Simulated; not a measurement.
**Polymorphs of ZrRe₂**

Method: DFT PBE, scalar-relativistic, plane waves, PAW. Settings: cutoff 420 eV, Γ-centred meshes no coarser than 0.19 Å⁻¹ for metals and 0.3 Å⁻¹ for insulators (2π included), Gaussian smearing.

These are static lattice energies at zero pressure. Only the structures computed here compete, so a lower one can exist. The k mesh leaves about 4 meV/atom of noise in metals. Spin–orbit coupling is left out. No run is spin-polarised.

| # | started from | space group | atoms | V (Å³/atom) | ΔE (meV/atom) | gap on mesh (eV) |
| --- | --- | --- | --- | --- | --- | --- |
| 1 | database cell | P6_3/mmc (No. 194) | 12 | 17.6 | 0 | 0.00 |
| 2 | MoSi2 (C11b) type | I4/mmm (No. 139) | 3 | 17.0 | 291 | 0.00 |
| 3 | Cu2Sb type | P4/nmm (No. 129) | 6 | 19.3 | 491 | 0.00 |
| 4 | sites of a reported TbCd2 cell | P6/mmm (No. 191) | 3 | 17.5 | 611 | 0.00 |
| 5 | sites of a reported VSi2 cell | P6_422 (No. 181) | 9 | 17.3 | 650 | 0.00 |

The lowest structure: Space group P6_3/mmc (No. 194), hexagonal, a = 5.294 Å, c = 8.681 Å. Zr has 12 Re at 3.09–3.11 Å and 4 Zr at 3.24–3.27 Å; around Re on Wyckoff site h (6 atoms of the primitive cell) lie 6 Re at 2.57–2.72 Å and 6 Zr at 3.09–3.11 Å; Re on Wyckoff site a (2 atoms of the primitive cell) has 6 Re at 2.68 Å and 6 Zr at 3.10 Å. Its energy against the elements is -0.36 eV/atom. Formation energies are uncorrected and refer to the lowest elemental structures computed at the same level.

```
Zr Re
1.0
     5.29386    0.00000    0.00000
    -2.64693    4.58462    0.00000
     0.00000    0.00000    8.68147
Zr Re
4 8
Direct
  0.33333 0.66667 0.43820
  0.66667 0.33333 0.93820
  0.66667 0.33333 0.56180
  0.33333 0.66667 0.06180
  0.65721 0.82861 0.75000
  0.34279 0.17139 0.25000
  0.82861 0.17139 0.25000
  0.17139 0.34279 0.75000
  0.17139 0.82861 0.75000
  0.82861 0.65721 0.25000
  0.00000 0.00000 0.50000
  0.00000 0.00000 0.00000
```

The second: Space group I4/mmm (No. 139), tetragonal, a = 3.218 Å, c = 9.856 Å. Zr is coordinated by 8 Re at 2.86 Å, 2 Re at 3.20 Å and 4 Zr at 3.22 Å; around Re lie 4 Re at 2.71 Å, 4 Zr at 2.86 Å, 1 Zr at 3.20 Å, 4 Re at 3.22 Å and 1 Re at 3.45 Å.

Time and hardware: 9 of the runs behind this (inputs of 2 to 12 atoms) needed 9.5 s to 7.3 min of wall time each (median 79 s), on one thread of various AMD EPYC, Arm Neoverse and Intel Xeon processors (where recorded). Launch command of the longest: `dft run input.yaml --threads 1 --pin off --max-ram 2560MiB --backend cpu --events-out ev --progress --plain --runs-dir out`. Some hosts were shared with other jobs. The program was a development build.
